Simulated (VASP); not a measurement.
# BAs (P1) in VASP: a series of runs

Aim: see how the results for BAs move with the level of theory and the settings. Levels: PBE, LDA. Tasks: Wannier functions by SCDM, optical spectrum, density of states, electric field gradients.

Everything below comes from runs of VASP 6.6.1. Logs are shortened: lines on timing, memory, paths and dates and some standing lists are left out, and cuts for length are marked.

### 1 The cell of the first run

The typed cell holds 2 atoms: a = 3.489 Å, b = 3.414 Å, c = 3.316 Å, α = 59.86°, β = 56.62°, γ = 54.93°.

### 2 Wannier functions by SCDM, PBE

Contents of POSCAR:

```
BAs
1.0
    0.1101138900      2.4164211600      2.5149654300
    2.2863706500      0.0913426500      2.5337366700
    2.2675759600      2.4163977200      0.1101373300
B As
1 1
Direct
    0.0160052000      0.9842812400      0.9812107100
    0.7339948000      0.7657187600      0.7687892900
```

Contents of INCAR.step1:

```
PREC = Accurate ; ENCUT = 520
EDIFF = 1E-6 ; ISMEAR = 0
SIGMA = 0.02 ; LREAL = F
LASPH = T ; NELM = 80
ALGO = Normal ; ISIF = 2
LWAVE = T ; LCHARG = T
GGA = PE
```

Contents of INCAR.step2:

```
PREC = Accurate ; ENCUT = 520
EDIFF = 1E-6 ; ISMEAR = 0
SIGMA = 0.02 ; LREAL = F
LASPH = T ; NELM = 80
ALGO = Normal ; ISIF = 2
LWAVE = F ; LCHARG = F
GGA = PE ; ISTART = 1
ICHARG = 11 ; ISYM = -1
NUM_WANN = 4 ; LSCDM = T
```

Contents of KPOINTS:

```
Automatic mesh
0
Gamma
  5 5 5
```

Contents of KPOINTS_OPT:

```
path XGY,LGZ,NGM,RG
12
line-mode
reciprocal
-0.5000000000 -0.5000000000 -0.5000000000  X
 0.0000000000  0.0000000000  0.0000000000  G

 0.0000000000  0.0000000000  0.0000000000  G
 0.0000000000  0.5000000000  0.0000000000  Y

-0.5000000000  0.0000000000 -0.5000000000  L
 0.0000000000  0.0000000000  0.0000000000  G

 0.0000000000  0.0000000000  0.0000000000  G
 0.5000000000  0.0000000000  0.0000000000  Z

 0.0000000000 -0.5000000000 -0.5000000000  N
 0.0000000000  0.0000000000  0.0000000000  G

 0.0000000000  0.0000000000  0.0000000000  G
 0.5000000000  0.5000000000  0.0000000000  M

 0.0000000000  0.0000000000 -0.5000000000  R
 0.0000000000  0.0000000000  0.0000000000  G
```

Contents of KPOINTS_WAN:

```
path XGY,LGZ,NGM,RG
12
line-mode
reciprocal
-0.5000000000 -0.5000000000 -0.5000000000  X
 0.0000000000  0.0000000000  0.0000000000  G

 0.0000000000  0.0000000000  0.0000000000  G
 0.0000000000  0.5000000000  0.0000000000  Y

-0.5000000000  0.0000000000 -0.5000000000  L
 0.0000000000  0.0000000000  0.0000000000  G

 0.0000000000  0.0000000000  0.0000000000  G
 0.5000000000  0.0000000000  0.0000000000  Z

 0.0000000000 -0.5000000000 -0.5000000000  N
 0.0000000000  0.0000000000  0.0000000000  G

 0.0000000000  0.0000000000  0.0000000000  G
 0.5000000000  0.5000000000  0.0000000000  M

 0.0000000000  0.0000000000 -0.5000000000  R
 0.0000000000  0.0000000000  0.0000000000  G
```

Potentials or basis: VASP PAW PBE potentials, release 64 (B, As).

Launch:

```bash
cat potpaw_PBE.64/B/POTCAR potpaw_PBE.64/As/POTCAR > POTCAR
cp INCAR.step1 INCAR
mpirun -np 1 vasp_std > vasp.out
cp INCAR.step2 INCAR
mpirun -np 1 vasp_std > vasp.out
```

OUTCAR:

```text
PREC = Accurate
   ENCUT = 520
   EDIFF = 1E-6
   ISMEAR = 0
   LREAL = F
   LASPH = T
   NELM = 80
   ISIF = 2
   GGA = PE
   ISTART = 1
   ICHARG = 11
   ISYM = -1

 ion  position               nearest neighbor table
   1  0.016  0.984  0.981-   2 1.94   2 2.04   2 2.10   2 2.11
   2  0.734  0.766  0.769-   1 1.94   1 2.04   1 2.10   1 2.11

IMPORTANT INFORMATION: All symmetrisations will be switched off!
NOSYMM: (Re-)initialisation of all symmetry stuff for point group C_1.

----------------------------------------------------------------------------------------

                                     Primitive cell

  volume of cell :      25.9756

  direct lattice vectors                    reciprocal lattice vectors
     0.110113890  2.416421160  2.514965430    -0.235315594  0.211492063  0.204717574
     2.286370650  0.091342650  2.533736670     0.223710968 -0.219080806  0.200701690
     2.267575960  2.416397720  0.110137330     0.226861342  0.210626555 -0.212306317

  length of vectors
     3.489450874  3.414038040  3.315570676     0.376844273  0.371919568  0.375371264

  position of ions in fractional coordinates (direct lattice)
     0.016005200  0.984281240  0.981210710
     0.733994800  0.765718760  0.768789290

  ion indices of the primitive-cell ions
   primitive index   ion index
                 1           1
                 2           2

----------------------------------------------------------------------------------------

 KPOINTS: Automatic mesh

Automatic generation of k-mesh.
 Grid dimensions read from file:
 generate k-points for:    5    5    5

 Generating k-lattice:

  Cartesian coordinates                     Fractional coordinates (reciprocal lattice)
    -0.047063119  0.042298413  0.040943515     0.200000000 -0.000000000 -0.000000000
     0.044742194 -0.043816161  0.040140338     0.000000000  0.200000000 -0.000000000
     0.045372268  0.042125311 -0.042461263     0.000000000  0.000000000  0.200000000

  Length of vectors
     0.075368855  0.074383914  0.075074253

  Shift w.r.t. Gamma in fractional coordinates (k-lattice)
     0.000000000  0.000000000  0.000000000

 Subroutine IBZKPT returns following result:
 ===========================================

 Found    125 irreducible k-points:

 Following reciprocal coordinates:
            Coordinates               Weight
  0.000000  0.000000  0.000000      1.000000
  0.200000 -0.000000 -0.000000      1.000000
  0.400000  0.000000  0.000000      1.000000
 -0.400000 -0.000000 -0.000000      1.000000
 -0.200000  0.000000  0.000000      1.000000
  0.000000  0.200000  0.000000      1.000000
[... 16 lines left out ...]
  0.400000 -0.200000 -0.000000      1.000000
 -0.400000 -0.200000  0.000000      1.000000
 [... further k-points ...]
   k-points           NKPTS =    125   k-points in BZ     NKDIM =    125   number of bands    NBANDS=      8
   number of dos      NEDOS =    301   number of ions     NIONS =      2
   total plane-waves  NPLWV =  21952
   dimension x,y,z NGX =    28 NGY =   28 NGZ =   28
   dimension x,y,z NGXF=    56 NGYF=   56 NGZF=   56
   ions per type =               1   1
   NGX,Y,Z   is equivalent  to a cutoff of  13.34, 13.63, 14.04 a.u.
   NGXF,Y,Z  is equivalent  to a cutoff of  26.68, 27.27, 28.08 a.u.
 SYSTEM =  unknown system
   PREC   = accura    normal or accurate (medium, high low for compatibility)
   ISTART =      1    job   : 0-new  1-cont  2-samecut
   ICHARG =     11    charge: 1-file 2-atom 10-const
   ISPIN  =      1    spin polarized calculation?
   LNONCOLLINEAR =      F non collinear calculations
   LSORBIT =      F    spin-orbit coupling
   LASPH  =      T    aspherical Exc in radial PAW
   ENCUT  =  520.0 eV  38.22 Ry    6.18 a.u.   6.49  6.35  6.16*2*pi/ulx,y,z
   NELM   =     80;   NELMIN=  2; NELMDL=  0     # of ELM steps
   EDIFF  = 0.1E-05   stopping-criterion for ELM
   LREAL  =      F    real-space projection
   EDIFFG = 0.1E-04   stopping-criterion for IOM
   NSW    =      0    number of steps for IOM
   IBRION =     -1    ionic relax: 0-MD 1-quasi-New 2-CG
   NFREE  =      0    steps in history (QN), initial steepest desc. (CG)
   ISIF   =      2    stress and relaxation
   ISYM   =     -1    0-nonsym 1-usesym 2-fastsym
   POTIM  = 0.5000    time-step for ionic-motion
   TEBEG  =    0.0;   TEEND  =   0.0 temperature during run
   PSTRESS=    0.0 pullay stress
   NELECT =       8.0000    total number of electrons
   NUPDOWN=      -1.0000    fix difference up-down
   EMIN   =  10.00;   EMAX   =-10.00  energy-range for DOS
   EFERMI =   0.00;   METHOD = LEGACY
   ISMEAR =     0;   SIGMA  =   0.02  broadening in eV -4-tet -1-fermi 0-gaus
   EFERMI_NEDOS =   21; number of points for ismear=-14 and -15
   IALGO  =     38    algorithm
   IMIX   =      4    mixing-type and parameters
     AMIX     =   0.40;   BMIX     =  1.00
     AMIX_MAG =   1.60;   BMIX_MAG =  1.00
  volume/ion in A,a.u.               =      12.99        87.65
  Fermi-wavevector in a.u.,A,eV,Ry     =   1.105562  2.089210 16.629961  1.222268
  Thomas-Fermi vector in A             =   2.242051
   LORBIT       =      0    0 simple, 1 ext, 2 COOP (PROOUT), +10 PAW based schemes
   GGA     = PE    functional components
   LHFCALC =     F    Hartree Fock is set to
   AEXX    =    0.0000 exact exchange contribution
   IVDW    =     0    specifies the selected vdW correction
   LEPSILON=     F    determine dielectric tensor
   LRPA    =     F    only Hartree local field effects (RPA)
 non-spin polarized calculation
 Gauss-broadening in eV      SIGMA  =   0.02
  energy-cutoff  :      520.00
  volume of cell :       25.98
 maximum number of plane-waves:       709
 NGX is ok and might be reduce to    28

 number of electron       8.0000000 magnetization

 Free energy of the ion-electron system (eV)
  ---------------------------------------------------
  ext. energy  EPLUGINS =         0.00000000
  ---------------------------------------------------
  free energy    TOTEN  =       -10.97092960 eV

  energy without entropy =      -10.97092960  energy(sigma->0) =      -10.97092960

 E-fermi :   6.7840     XC(G=0): -10.8183

 val. band max:        6.6754913419   @ k =  -0.0000  -0.4000  -0.4000
 cond. band min:       6.9572794578   @ k =  -0.0000  -0.4000   0.4000
 fundamental gap:      0.2817881159
 Fermi energy:         6.7839528904

 k-point     1 :       0.0000    0.0000    0.0000
  band No.  band energies     occupation
      1      -9.1835      2.00000
      2       5.2810      2.00000
      3       7.3047      0.00000
      4       7.5204      0.00000
      5       9.1857      0.00000
      6       9.8077      0.00000
      7      10.7501      0.00000
      8      12.3801      0.00000

 k-point     2 :       0.2000   -0.0000   -0.0000
  band No.  band energies     occupation
      1      -8.4586      2.00000
      2       2.6970      2.00000
      3       5.5588      2.00000
      4       6.1020      2.00000
      5       9.8175      0.00000
      6      10.7227      0.00000
      7      11.0601      0.00000
      8      14.7776      0.00000

 k-point     3 :       0.4000    0.0000    0.0000
  band No.  band energies     occupation
      1      -6.4861      2.00000
      2      -1.6726      2.00000
      3       4.5911      2.00000
      4       5.0717      2.00000
      5       9.1661      0.00000
      6      10.9093      0.00000
      7      12.3497      0.00000
      8      15.6335      0.00000

 k-point     4 :      -0.4000   -0.0000   -0.0000
  band No.  band energies     occupation
      1      -6.4861      2.00000
      2      -1.6726      2.00000
      3       4.5911      2.00000
      4       5.0717      2.00000
      5       9.1661      0.00000
      6      10.9093      0.00000
      7      12.3497      0.00000
      8      15.6335      0.00000

 k-point     5 :      -0.2000    0.0000    0.0000
  band No.  band energies     occupation
      1      -8.4586      2.00000
      2       2.6970      2.00000
      3       5.5588      2.00000
      4       6.1020      2.00000
      5       9.8175      0.00000
      6      10.7227      0.00000
      7      11.0601      0.00000
      8      14.7776      0.00000

 k-point     6 :       0.0000    0.2000    0.0000
  band No.  band energies     occupation
      1      -8.4936      2.00000
      2       3.2008      2.00000
      3       4.5717      2.00000
      4       6.5009      2.00000
      5       9.5699      0.00000
      6      10.7870      0.00000
      7      11.6360      0.00000
      8      14.3396      0.00000

 k-point     7 :       0.2000    0.2000   -0.0000
  band No.  band energies     occupation
      1      -8.3562      2.00000
      2       2.8652      2.00000
      3       4.7265      2.00000
      4       5.2225      2.00000
      5       9.1163      0.00000
      6      11.9781      0.00000
      7      12.2896      0.00000
      8      13.8742      0.00000
[... 133 lines left out ...]
 k-point    20 :      -0.2000   -0.4000   -0.0000
  band No.  band energies     occupation
      1      -6.9680      2.00000
      2       0.4405      2.00000
      3       2.2802      2.00000
      4       4.0456      2.00000
      5       9.5486      0.00000
      6      12.0903      0.00000
      7      13.6850      0.00000
      8      14.9586      0.00000

 k-point    21 :      -0.0000   -0.2000   -0.0000
  band No.  band energies     occupation
      1      -8.4936      2.00000
      2       3.2008      2.00000
      3       4.5717      2.00000
      4       6.5009      2.00000
      5       9.5699      0.00000
      6      10.7870      0.00000
      7      11.6360      0.00000
      8      14.3396      0.00000

 k-point    22 :       0.2000   -0.2000   -0.0000
  band No.  band energies     occupation
      1      -7.2424      2.00000
      2       0.8694      2.00000
      3       2.2008      2.00000
      4       5.6797      2.00000
      5      10.6862      0.00000
      6      11.1720      0.00000
      7      12.3720      0.00000
      8      14.1023      0.00000

 k-point    23 :       0.4000   -0.2000   -0.0000
  band No.  band energies     occupation
      1      -5.3729      2.00000
      2      -2.2308      2.00000
      3       1.6845      2.00000
      4       4.3123      2.00000
      5       9.9851      0.00000
      6      12.3814      0.00000
      7      13.5418      0.00000
      8      15.6603      0.00000

 k-point    24 :      -0.4000   -0.2000    0.0000
  band No.  band energies     occupation
      1      -6.8513      2.00000
      2      -0.1969      2.00000
      3       3.1142      2.00000
      4       3.8470      2.00000
      5       9.4115      0.00000
      6      12.4363      0.00000
      7      13.8703      0.00000
      8      14.5907      0.00000

 [... further k-points ...]

------------------------ aborting loop because EDIFF is reached ----------------------------------------

  FORCE on cell =-STRESS in cart. coord.  units (eV):
  Direction    XX          YY          ZZ          XY          YZ          ZX
  --------------------------------------------------------------------------------------
  -------------------------------------------------------------------------------------
  Total        2.9313723      2.1722827      0.4919538     -1.4924380      0.7075811     -1.7146173
  in kB      180.8075559    133.9867799     30.3437992    -92.0538393     43.6437279   -105.7578956
  external PRESSURE =     115.0460450 kB  Pullay stress =       0.0000000 kB

 VOLUME and BASIS-vectors are now :
 -----------------------------------------------------------------------------
  energy-cutoff  :      520.00
  volume of cell :       25.98
      direct lattice vectors                 reciprocal lattice vectors
     0.110113890  2.416421160  2.514965430    -0.235315594  0.211492063  0.204717574
     2.286370650  0.091342650  2.533736670     0.223710968 -0.219080806  0.200701690
     2.267575960  2.416397720  0.110137330     0.226861342  0.210626555 -0.212306317

 POSITION                                       TOTAL-FORCE (eV/Angst)
 -----------------------------------------------------------------------------------
      4.47716      2.49958      2.64223         2.216383     -0.378168     -0.472349
      3.57483      3.70128      3.87077        -2.216383      0.378168      0.472349
 -----------------------------------------------------------------------------------
    total drift:                               -0.000307     -0.000151     -0.000219

  FREE ENERGIE OF THE ION-ELECTRON SYSTEM (eV)
  ---------------------------------------------------
  free  energy   TOTEN  =       -10.9709295964 eV

  energy  without entropy=      -10.9709295964  energy(sigma->0) =      -10.97092960
```

Run time: 28 s. Hardware: 1 thread of Intel Xeon Platinum 8488C (Sapphire Rapids), shared host; peak memory 0.18 GiB.

Results:

```yaml
Band_gap_along_the_path: none (metal or under the smearing width)
```

Levels at the corners of the path, in eV from the Fermi level:
| point | band 2 | band 3 | band 4 | band 5 | band 6 | band 7 |
| --- | --- | --- | --- | --- | --- | --- |
| X | -9.55 | -1.62 | -1.21 | 3.17 | 4.20 | 7.06 |
| Γ | -1.50 | 0.52 | 0.73 | 2.40 | 3.03 | 3.97 |
| Γ | -1.50 | 0.52 | 0.73 | 2.40 | 3.03 | 3.97 |
| Y | -8.97 | -3.16 | -1.08 | 2.12 | 4.57 | 4.90 |
| L | -8.98 | -4.64 | -3.72 | 0.76 | 1.91 | 10.18 |
| Γ | -1.50 | 0.52 | 0.73 | 2.40 | 3.03 | 3.97 |
| Γ | -1.50 | 0.52 | 0.73 | 2.40 | 3.03 | 3.97 |
| Z | -9.51 | -2.33 | -1.83 | 2.29 | 4.04 | 5.70 |
| N | -8.36 | -5.44 | -4.37 | -0.23 | 1.39 | 10.77 |
| Γ | -1.50 | 0.52 | 0.73 | 2.40 | 3.03 | 3.97 |
| Γ | -1.50 | 0.52 | 0.73 | 2.40 | 3.03 | 3.97 |
| M | -9.31 | -4.14 | -3.45 | 1.39 | 2.26 | 10.53 |
| R | -8.94 | -3.35 | -1.11 | 1.62 | 4.55 | 5.05 |
| Γ | -1.50 | 0.52 | 0.73 | 2.40 | 3.03 | 3.97 |

Caveat: the k mesh is coarse (spacing up to 0.47 Å⁻¹), so the values aren't converged.

[end of part 1 of 2]
